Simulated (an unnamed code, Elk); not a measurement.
# Code against code: ScAs (Fm-3m)

```
Sc As
1.0
     0.00000    2.73200    2.73200
     2.73200    0.00000    2.73200
     2.73200    2.73200    0.00000
Sc As
1 1
Cartesian
  0.0000 0.0000 0.0000
  2.7320 2.7320 2.7320
```

Cell and positions are as listed in the database, not relaxed. Both programs use PBEsol, scalar-relativistic bands, a 8×8×8 mesh for the density and a 16×16×16 mesh for the levels. Elk 11.2.3 with local patches: APW+lo, RKmax 7.5, extra and conduction local orbitals on the fine mesh. The unnamed code: LAPW with a basis error target of 1 meV/atom.

(1) How do the interband spectra along x compare, as means of ε₂ over windows of 3 eV (independent particles; Gaussian lines of σ = 0.15 eV in the unnamed code, Lorentzian lines of half width 0.14 eV in Elk)?

## Answers

(1) 

| window (eV) | Elk | unnamed code | unnamed code/Elk |
| --- | --- | --- | --- |
| 3 to 6 | 9.95 | 10.20 | 1.02 |
| 6 to 9 | 4.87 | 4.93 | 1.01 |
| 9 to 12 | 2.07 | 2.05 | 0.99 |
| 12 to 15 | 0.86 | 0.83 | 0.97 |
| 15 to 18 | 0.26 | 0.23 | 0.89 |

Lorentzian tails move some weight between windows, most of all next to a gap or a strong peak.

Known limits: these sums move with the mesh, by several per cent and more for small sheets; Fermi surface not resolved by the mesh.

Wall times with 2 atoms in the input: PBEsol band structure in the unnamed code, 65 s, on one thread of Arm Neoverse V2. The times give a sense of scale. The hosts were shared, and the unnamed code was a development build.
